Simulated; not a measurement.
# CrB4 (Immm): a series of runs

One crystal, CrB4, is run at these levels: PBE, PBEsol, RPBE; tasks: relaxation of cell and atoms.

Everything below comes from runs of the program. Logs are shortened: lines on timing, memory, paths and dates and some standing lists are left out, and cuts for length are marked.

### 1 Starting point

The structure is orthorhombic, space group Immm (No. 71). Conventional cell: a = 2.872 Å, b = 4.748 Å, c = 5.486 Å, α = 90.00°, β = 90.00°, γ = 90.00°. Cr (site symmetry mmm) has 12 B at 2.10 to 2.22 Å as nearest neighbours. B (site symmetry m) has 4 B at 1.71 to 1.85 Å as nearest neighbours.

### 2 Relaxation of cell and atoms, PBE, collinear spin, ferromagnetic start

Input file input.yaml:

```yaml
crystal:
  lattice:
    - [-1.43585, 2.3741, 2.7428]
    - [1.43585, -2.3741, 2.7428]
    - [1.43585, 2.3741, -2.7428]
  atoms:
    - { symbol: Cr, position: [0.0, 0.0, 0.0], spin: 3.0 }
    - { symbol: B, position: [0.5374, 0.3441, 0.1933] }
    - { symbol: B, position: [0.4626, 0.6559, 0.8067] }
    - { symbol: B, position: [0.8492, 0.6559, 0.1933] }
    - { symbol: B, position: [0.1508, 0.3441, 0.8067] }
hamiltonian:
  xc: pbe
  pseudopotentials: { kind: paw }
magnetization:
  spin_polarized: true
kpoints:
  mp_grid: { grid: [8, 8, 8] }
scf:
  occupations: { method: fermi_dirac, width: 0.05 }
output:
  forces: true
  stress: true
  eigenvalues: true
  write_density: true
  write_potential: true
  elf: true
  volumetric_format: npy
relax:
  f_tol: 0.01
  max_steps: 40
  cell: { stress_tol: 0.05 }
```

Potentials or basis: built-in PAW.

The run is started by

```bash
$ dft run input.yaml --threads 2 --pin off --max-ram 5632MiB --backend cpu --events-out ev --progress --plain --runs-dir out
```

Output:

```text
Warning: RAYON_NUM_THREADS=2 ignored (pool sized by the plan → 2); use --threads N
Engine: dft, aarch64-unknown-linux-gnu
Pseudopotentials: kind: paw
Pseudopotential: Cr, paw, valence charge 14, recommended cutoff 420 eV (normal), Cr.paw
Pseudopotential: B, paw, valence charge 3, recommended cutoff 420 eV (normal), B.paw
Functional definition: PBE
  parameter kappa = 0.804
  parameter beta = 0.06672455060314922
  exchange = pbe_x(kappa = kappa, mu = beta*pi^2/3)
  correlation = pbe_c(beta = beta)
Crystal: 5 atoms, lattice volume = 37.399 Å³
Basis set: ecut = 420 eV, 747 PW (Γ), exchange–correlation on 54×54×54 points (8 copies of the dense FFT grid, shifted against one another)
Bands: 20, of which v1, the nominal top of the filled ones, is band 13 counted from 1 (12 counted from 0)
Symmetry: 8 space group operations
Space group: Immm (ITA 71), of the structure as read, at distance tolerance 3.3e-5 Å
Magnetic group: BNS 71.533 (UNI 631), of the structure as read, at distance tolerance 3.3e-5 Å
k-points: 95 of 512
Non-local potential: Cr, projectors of the file, l = 0: 3, l = 1: 2, l = 2: 3, l = 3: 1
Non-local potential: B, projectors of the file, l = 0: 2, l = 1: 2, l = 2: 1
PAW form: soft (Blöchl's): semilocal exchange-correlation on the pseudo side does not see the compensation charge
PAW one-centre angular grid: Cr, 590 points (default); XC on 64 Gauss nodes
PAW one-centre angular grid: B, 110 points (default); XC on 64 Gauss nodes
Initial density: superposition of atomic densities (chi_scale 0.1, normalization cell)
Starting moments: Σ|m| = 3 μB on 1 of 5 sites
Initial wavefunctions: pseudopotential atomic-orbital guess
Functional: x = pbe(κ = 0.804, μ = 0.2195149727645171), c = pbe(β = 0.06672455060314922)
SCF iter   1: F=—  HF=-4006.662309 eV  |F-HF|=—  |Δ(HF+E_count)|=         —  Δρ=1.79e-1 (↑1.79e-1 ↓6.60e-2)  dr2=2.33e1  dr2_m=1.83e0  M=0.985 μB ∫|m|=1.692 μB  β_m=0.30  ethr=3.10e-3  ⟨swp⟩=6.0  Hψ=17205  notcnv=0
Mixer restart at iter 1: flushing history
preconditioner: auto → Kerker (q_TF=auto, 2.568 Å⁻¹)  [metal: Δε(μ)=0.047 eV  Ē_g=11.057 eV  σ=0.050 eV  W_gap=0.22  n_scr=14 (ndim 8)  ℏωp=25.8 eV  f_vac=0.000  D(μ)=1.07/eV (n_scr^D=4)]
spin=Collinear: Kerker preconditioning applied to the charge; magnetization (m = ρ↑ − ρ↓) channel mixes plain (no charge-response kernel on spin).
SCF iter   2: F=—  HF=-4003.050044 eV  |F-HF|=—  |Δ(HF+E_count)|=    3.61e0  Δρ=8.62e-2 (↑8.62e-2 ↓4.00e-2)  dr2=5.45e0  dr2_m=6.26e-1  M=0.978 μB ∫|m|=1.785 μB  β_m=0.42  ethr=3.10e-3  ⟨swp⟩=3.0  Hψ=9729  notcnv=0  defer=319
[... 13 lines left out ...]
[... 63 lines left out ...]
Initial wavefunctions: pseudopotential atomic-orbital guess (no wavefunctions were taken with the density)
[... 7 lines left out ...]
SCF iter   6: F=—  HF=-4002.942504 eV  |F-HF|=—  |Δ(HF+E_count)|=   2.08e-9  Δρ=2.45e-7 (↑2.45e-7 ↓2.31e-7)  dr2=1.12e-10  dr2_m=1.71e-14  M=-0.000 μB ∫|m|=0.000 μB  β_m=0.79  ethr=2.79e-12  ⟨swp⟩=2.0  Hψ=6078  notcnv=0
SCF iter   7: F=—  HF=-4002.942504 eV  |F-HF|=—  |Δ(HF+E_count)|=  2.93e-10  Δρ=6.66e-8 (↑6.66e-8 ↓6.53e-8)  dr2=8.72e-12  dr2_m=2.04e-16  M=-0.000 μB ∫|m|=0.000 μB  β_m=0.86  ethr=1.00e-12  ⟨swp⟩=2.3  Hψ=5830  notcnv=0
SCF iter   8: F=-4002.942504 eV  HF=-4002.942504 eV  |F-HF|=4.55e-12  |Δ(HF+E_count)|=  2.18e-11  Δρ=4.92e-8 (↑4.92e-8 ↓4.77e-8)  dr2=4.65e-12  dr2_m=2.59e-16  M=0.000 μB ∫|m|=0.000 μB  ethr=1.00e-12  ⟨swp⟩=4.1  Hψ=15008  notcnv=0
the starting moments were not kept: the SCF closed with an absolute magnetisation of 3.0e-8 μB, where they sum to 3 μB in size (1 site). That is at most 0.1 of that sum. Measured as dr2_m measures the in/out step, that magnetisation stands 4.4e-16 eV from none, at or under the dr2_threshold of 5.0e-11 eV: it is no larger than a step whose dr2_m would equal this threshold.
SCF 6 converged in 8 iterations: F = -4002.942504 eV  dr2 = 4.65e-12
relax step   6: F+E_penalty+E_count = -4002.94250392 eV  Δ(F+E_penalty+E_count) = +5.150e-4 eV  max|allowed force component| = 1.859e-4 eV/Å  Δτ_max = 0.0000 Å  P = -0.010 GPa  Ω = 37.106 Å³  stress off target by 3.16e-2 GPa  SCF on the basis re-selected at this cell (its energy is not comparable with the rows above)  (8 SCF iters)
[... 1 line left out ...]
SCF converged after 8 iterations
Magnetization: 0.0000 μB (13.0000 up, 13.0000 down)
Absolute magnetization: 0.0000 μB (∫|ρ↑−ρ↓|, with the PAW one-centre terms)
Spin contamination: 0.0000 ħ² per cell (⟨S²⟩ above its minimum at these occupations)
Per-site moments (μB) at R_I (Å): [(1.6741351055648913e-8, 0.8636685097378157), (-1.5618714100382612e-9, 0.7137061919201919), (-1.5618714496530957e-9, 0.7137061919201918), (-1.5618714133401768e-9, 0.7137061919201919), (-1.5618714147903106e-9, 0.7137061919201918)]
Free energy (F): -4002.942504 eV
Harris-Foulkes:  -4002.942504 eV  (|F-HF|=4.55e-12)
Internal energy: -4002.936678 eV  (E = F + TS)
E sigma→0 (E₀):  -4002.939591 eV
Entropy (-TS):   -0.005826 eV (-1.165 meV/atom)
Fermi energy:    13.732914 eV
--- Per-component energies (eV) ---
  E_band       = -143.649959
  E_kinetic    = 542.911740
  E_local      = -1795.701202  (includes V_loc(G=0)·N_el)
  E_nonlocal   = 123.680869
  E_hartree    = 785.287188
  E_xc         = -271.103398
  E_vxc        = -334.754358  (∫ρ·V_xc dr)
  E_paw        = -1509.500012  (= ΣΔE_a)
  E_vpaw       = -250.361873  (= ΣTr[D̂ρ^β])
  E_aug_tail   = 0.000374  (compensation charges beyond the density's cutoff)
  E_ewald      = -1878.512236
  E_smearing   = -0.005826  (= −TS)
  E_closure    = 0.000000  (closes the sum)
  Σ components = -4002.942504   (vs F -4002.942504, Δ=0.00e0)
--- Forces (eV/Å), atoms counted from 1 ---
  atom   1  Cr     0.00000000     0.00000000     0.00000000
  atom   2  B      0.00000000     0.00018595     0.00018248
  atom   3  B      0.00000000    -0.00018595    -0.00018248
  atom   4  B      0.00000000     0.00018595    -0.00018248
  atom   5  B      0.00000000    -0.00018595     0.00018248
  max |Σ_I F_I| component: 0.00e0 eV/Å
--- Stress (GPa, compression-positive) ---
       -0.024862       0.000000       0.000000
        0.000000      -0.031626       0.000000
        0.000000       0.000000       0.027364
  P = ⅓ Tr σ = -0.0097 GPa (-0.097 kbar)
--- Band table (eV; the first three rows and the last of 190) ---
  k-point 0 ↑: bands = ["-57.8892", "-29.2827", "-29.2749", "-29.2706", "-0.8313", "5.5889", "7.8185", "8.6103", "8.8276", "9.3860", "11.1023", "11.3418", "12.9788", "16.9526", "17.6861", "18.0905", "18.1843", "18.4579", "18.7677", "19.6892"]
  k-point 1 ↑: bands = ["-57.8867", "-29.2980", "-29.2799", "-29.2728", "-0.5045", "5.5379", "7.2465", "8.9753", "9.0588", "9.9246", "10.7593", "10.8237", "12.6336", "16.3195", "17.1014", "17.1806", "17.4730", "19.1757", "19.3580", "20.1607"]
  k-point 2 ↑: bands = ["-57.8804", "-29.3637", "-29.2729", "-29.2679", "0.4395", "5.5617", "6.4705", "9.2186", "9.4407", "9.7142", "10.1520", "10.2377", "12.4196", "15.2635", "15.7357", "16.9254", "17.5696", "19.3736", "20.0932", "20.7582"]
  k-point 94 ↓: bands = ["-57.8886", "-29.2911", "-29.2883", "-29.2740", "2.7892", "2.9658", "4.2516", "5.5725", "11.4722", "11.4845", "11.9578", "13.0361", "13.7765", "13.7791", "14.4531", "16.4928", "16.8443", "22.0467", "22.9988", "23.8573"]
--- Relaxed structure (5 steps of the walk, 5 accepted, 1 SCFs on fresh bases) ---
  F+E_penalty+E_count = -4002.94250392 eV   max|allowed force component| = 1.859e-4 eV/Å   (the final SCF, on the basis selected at the relaxed cell)
  cell:  # Å, volume = 37.1055 Å³
    - [-1.425762153113406, 2.3730522874409026, 2.7417286696523404]
    - [1.425762153113406, -2.3730522874409026, 2.7417286696523404]
    - [1.425762153113406, 2.3730522874409026, -2.7417286696523404]
  atoms:
    - { symbol: Cr, position: [8.274139293423968e-20, 5.534063881725612e-20, 2.7400754116983196e-20] }
    - { symbol: B, position: [0.5378578094381055, 0.3422348600676056, 0.19562294937049987] }
    - { symbol: B, position: [0.4621421905618943, 0.6577651399323943, 0.8043770506295] }
    - { symbol: B, position: [0.853388089302894, 0.6577651399323942, 0.1956229493704999] }
    - { symbol: B, position: [0.14661191069710577, 0.34223486006760573, 0.8043770506295] }
```

Run time: 29 s. Hardware: 2 threads of Arm Neoverse V2, shared host; peak memory 0.4 GiB.

What came out:

```
Free energy                            : -4002.9425 eV
Relaxed volume                         : 7.42 Å³/atom
Relaxed cell                           : a = 3.896 Å, b = 3.896 Å, c = 3.896 Å, α = 137.07°, β = 104.96°, γ = 90.56°
Space group after relaxing (to 0.05 Å) : Immm (No. 71)
Energy gained by relaxing              : 3.4 meV/atom
Ionic steps                            : 6
Pressure after relaxing                : 0.0 GPa
Band gap on the k mesh                 : none (metal or under the smearing width)
Net moment                             : 0.00 μB per cell
Absolute moment                        : 0.00 μB per cell
```

Step by step:
```tsv
step	energy change (eV)	largest force (eV/Å)	volume (Å³)
1	0.0000	0.4248	37.40
2	-0.0112	0.2675	37.19
3	-0.0172	0.0389	37.05
4	-0.0174	0.0040	37.10
5	-0.0174	0.0003	37.11
6	-0.0169	0.0003	37.11
```

Final structure:
```
Cr B
1.0
    -1.42576    2.37305    2.74173
     1.42576   -2.37305    2.74173
     1.42576    2.37305   -2.74173
Cr B
1 4
Direct
  0.00000 0.00000 0.00000
  0.53786 0.34223 0.19562
  0.46214 0.65777 0.80438
  0.85339 0.65777 0.19562
  0.14661 0.34223 0.80438
```

Levels at points of the mesh, in eV from the Fermi level:
Spin up:
| k point | band 10 | band 11 | band 12 | band 13 | band 14 | band 15 | band 16 | band 17 |
| --- | --- | --- | --- | --- | --- | --- | --- | --- |
| (0.00, 0.00, 0.00) | -4.35 | -2.63 | -2.39 | -0.75 | 3.22 | 3.95 | 4.36 | 4.45 |
| (0.00, 0.00, -0.50) | -4.49 | -4.36 | -1.79 | -0.45 | 0.86 | 1.59 | 2.84 | 4.46 |
| (0.00, -0.50, 0.00) | -4.52 | -4.11 | -3.63 | -1.90 | 1.52 | 2.94 | 2.94 | 3.34 |
| (0.00, -0.50, -0.50) | -3.02 | -2.78 | -2.02 | -0.17 | 0.12 | 2.65 | 3.64 | 3.85 |
| (-0.50, -0.50, -0.50) | -2.25 | -1.78 | -0.70 | 0.04 | 0.05 | 0.72 | 2.76 | 3.11 |
Spin down:
```
              k point  band 10  band 11  band 12  band 13  band 14  band 15  band 16  band 17
   (0.00, 0.00, 0.00)    -4.35    -2.63    -2.39    -0.75     3.22     3.95     4.36     4.45
  (0.00, 0.00, -0.50)    -4.49    -4.36    -1.79    -0.45     0.86     1.59     2.84     4.46
  (0.00, -0.50, 0.00)    -4.52    -4.11    -3.63    -1.90     1.52     2.94     2.94     3.34
 (0.00, -0.50, -0.50)    -3.02    -2.78    -2.02    -0.17     0.12     2.65     3.64     3.85
(-0.50, -0.50, -0.50)    -2.25    -1.78    -0.70     0.04     0.05     0.72     2.76     3.11
```

Caveat: the starting moments collapsed, and a magnetic state may lie lower; the plane-wave basis is chosen anew once the cell has moved, so the energies of steps on either side of that aren't comparable; the starting moments weren't kept.

### 3 Relaxation of cell and atoms, PBEsol, collinear spin, ferromagnetic start

input.yaml: that of step 2 with these lines changed.

```diff
@@ -12,3 +12,3 @@
 hamiltonian:
-  xc: pbe
+  xc: pbesol
   pseudopotentials: { kind: paw }
```

Potentials or basis: built-in PAW.

The run is started by

```bash
$ dft run input.yaml --threads 2 --pin off --max-ram 5632MiB --backend cpu --events-out ev --progress --plain --runs-dir out
```

Run time: 38 s. Hardware: 2 threads of Arm Neoverse V2, shared host; peak memory 0.4 GiB.

The run converged. Its results:

- Free energy: -3961.6022 eV
- Relaxed volume: 7.28 Å³/atom
- Relaxed cell: a = 3.874 Å, b = 3.874 Å, c = 3.874 Å, α = 137.17°, β = 105.13°, γ = 90.32°
- Space group after relaxing (to 0.05 Å): Immm (No. 71)
- Energy gained by relaxing: 8.4 meV/atom
- Ionic steps: 8
- Pressure after relaxing: 0.0 GPa
- Band gap on the k mesh: none (metal or under the smearing width)
- Net moment: 0.00 μB per cell
- Absolute moment: 0.00 μB per cell

Step by step:
```tsv
step	energy change (eV)	largest force (eV/Å)	volume (Å³)
1	0.0000	0.4701	37.40
2	-0.0330	0.2831	36.77
3	-0.0432	0.0529	36.31
4	-0.0435	0.0125	36.37
5	-0.0435	0.0004	36.39
6	-0.0420	0.0002	36.39
7	-0.0420	0.0004	36.39
8	-0.0420	0.0004	36.39
```

Final structure:
```
CELL_PARAMETERS angstrom
-1.41428 2.35470 2.73160
1.41428 -2.35470 2.73160
1.41428 2.35470 -2.73160
ATOMIC_POSITIONS crystal
Cr 0.00000 0.00000 0.00000
B 0.53826 0.34238 0.19587
B 0.46174 0.65762 0.80413
B 0.85349 0.65762 0.19587
B 0.14651 0.34238 0.80413
```

Levels at points of the mesh, in eV from the Fermi level:
Spin up:
| k point | band 10 | band 11 | band 12 | band 13 | band 14 | band 15 | band 16 | band 17 |
| --- | --- | --- | --- | --- | --- | --- | --- | --- |
| (0.00, 0.00, 0.00) | -4.47 | -2.68 | -2.44 | -0.78 | 3.30 | 4.06 | 4.49 | 4.49 |
| (0.00, 0.00, -0.50) | -4.57 | -4.44 | -1.88 | -0.49 | 0.87 | 1.63 | 2.89 | 4.51 |
| (0.00, -0.50, 0.00) | -4.62 | -4.22 | -3.68 | -2.01 | 1.56 | 2.97 | 3.06 | 3.42 |
| (0.00, -0.50, -0.50) | -3.08 | -2.79 | -2.12 | -0.19 | 0.16 | 2.71 | 3.74 | 3.91 |
| (-0.50, -0.50, -0.50) | -2.26 | -1.86 | -0.74 | 0.03 | 0.05 | 0.73 | 2.83 | 3.15 |
Spin down:
```
              k point  band 11  band 12  band 13  band 14  band 15  band 16
   (0.00, 0.00, 0.00)    -2.68    -2.44    -0.78     3.30     4.06     4.49
  (0.00, 0.00, -0.50)    -4.44    -1.88    -0.49     0.87     1.63     2.89
  (0.00, -0.50, 0.00)    -4.22    -3.68    -2.01     1.56     2.97     3.06
 (0.00, -0.50, -0.50)    -2.79    -2.12    -0.19     0.16     2.71     3.74
(-0.50, -0.50, -0.50)    -1.86    -0.74     0.03     0.05     0.73     2.83
```

Caveat: the starting moments collapsed, and a magnetic state may lie lower; the plane-wave basis is chosen anew once the cell has moved, so the energies of steps on either side of that aren't comparable; the PAW data sets come from PBE, with cores solved anew for the run's functional, which leaves a small shift of forces and pressure; the starting moments weren't kept.

### 4 Relaxation of cell and atoms, RPBE, collinear spin, ferromagnetic start

input.yaml: that of step 3 with these lines changed.

```diff
@@ -12,3 +12,3 @@
 hamiltonian:
-  xc: pbesol
+  xc: rpbe
   pseudopotentials: { kind: paw }
@@ -24,6 +24,2 @@
   eigenvalues: true
-  write_density: true
-  write_potential: true
-  elf: true
-  volumetric_format: npy
 relax:
```

The run is started by

```bash
$ dft run input.yaml --threads 2 --pin off --max-ram 5632MiB --backend cpu --events-out ev --progress --plain --runs-dir out
```

Wall time 35 s (2 threads of Arm Neoverse V2, shared host); peak memory 0.4 GiB.

Results (log left out):

- Free energy: -4011.7492 eV
- Relaxed volume: 7.55 Å³/atom
- Relaxed cell: a = 3.917 Å, b = 3.917 Å, c = 3.917 Å, α = 137.02°, β = 104.92°, γ = 90.63°
- Space group after relaxing (to 0.05 Å): Immm (No. 71)
- Energy gained by relaxing: 3.5 meV/atom
- Ionic steps: 6
- Pressure after relaxing: 0.0 GPa
- Band gap on the k mesh: none (metal or under the smearing width)
- Net moment: 0.00 μB per cell
- Absolute moment: 0.00 μB per cell

Forces on the atoms (eV/Å):
```
Cr   0.000  0.000  0.000
B    0.000 -0.002 -0.002
B    0.000  0.002  0.002
B    0.000 -0.002  0.002
B    0.000  0.002 -0.002
```

Step by step:
| step | energy change (eV) | largest force (eV/Å) | volume (Å³) |
| --- | --- | --- | --- |
| 1 | 0.0000 | 0.4257 | 37.40 |
| 2 | -0.0107 | 0.2687 | 37.55 |
| 3 | -0.0166 | 0.0493 | 37.77 |
| 4 | -0.0169 | 0.0106 | 37.75 |
| 5 | -0.0170 | 0.0027 | 37.74 |
| 6 | -0.0176 | 0.0027 | 37.74 |

Final structure:
```
CELL_PARAMETERS angstrom
-1.43496 2.38670 2.75454
1.43496 -2.38670 2.75454
1.43496 2.38670 -2.75454
ATOMIC_POSITIONS crystal
Cr 0.00000 0.00000 0.00000
B 0.53780 0.34213 0.19567
B 0.46220 0.65787 0.80433
B 0.85354 0.65787 0.19567
B 0.14646 0.34213 0.80433
```

Levels at points of the mesh, in eV from the Fermi level:
Spin up:
| k point | band 10 | band 11 | band 12 | band 13 | band 14 | band 15 | band 16 | band 17 |
| --- | --- | --- | --- | --- | --- | --- | --- | --- |
| (0.00, 0.00, 0.00) | -4.27 | -2.59 | -2.36 | -0.74 | 3.14 | 3.89 | 4.29 | 4.42 |
| (0.00, 0.00, -0.50) | -4.45 | -4.29 | -1.75 | -0.43 | 0.88 | 1.55 | 2.78 | 4.39 |
| (0.00, -0.50, 0.00) | -4.45 | -4.04 | -3.60 | -1.85 | 1.49 | 2.86 | 2.89 | 3.28 |
| (0.00, -0.50, -0.50) | -2.98 | -2.76 | -1.97 | -0.17 | 0.11 | 2.60 | 3.58 | 3.81 |
| (-0.50, -0.50, -0.50) | -2.20 | -1.73 | -0.68 | 0.04 | 0.08 | 0.71 | 2.74 | 3.12 |
Spin down:
| k point | band 11 | band 12 | band 13 | band 14 | band 15 | band 16 |
| --- | --- | --- | --- | --- | --- | --- |
| (0.00, 0.00, 0.00) | -2.59 | -2.36 | -0.74 | 3.14 | 3.89 | 4.29 |
| (0.00, 0.00, -0.50) | -4.29 | -1.75 | -0.43 | 0.88 | 1.55 | 2.78 |
| (0.00, -0.50, 0.00) | -4.04 | -3.60 | -1.85 | 1.49 | 2.86 | 2.89 |
| (0.00, -0.50, -0.50) | -2.76 | -1.97 | -0.17 | 0.11 | 2.60 | 3.58 |
| (-0.50, -0.50, -0.50) | -1.73 | -0.68 | 0.04 | 0.08 | 0.71 | 2.74 |

Caveat: the starting moments collapsed, and a magnetic state may lie lower; the plane-wave basis is chosen anew once the cell has moved, so the energies of steps on either side of that aren't comparable; the PAW data sets come from PBE, with cores solved anew for the run's functional, which leaves a small shift of forces and pressure; the starting moments weren't kept. Zero-point motion and thermal expansion aren't in these numbers.
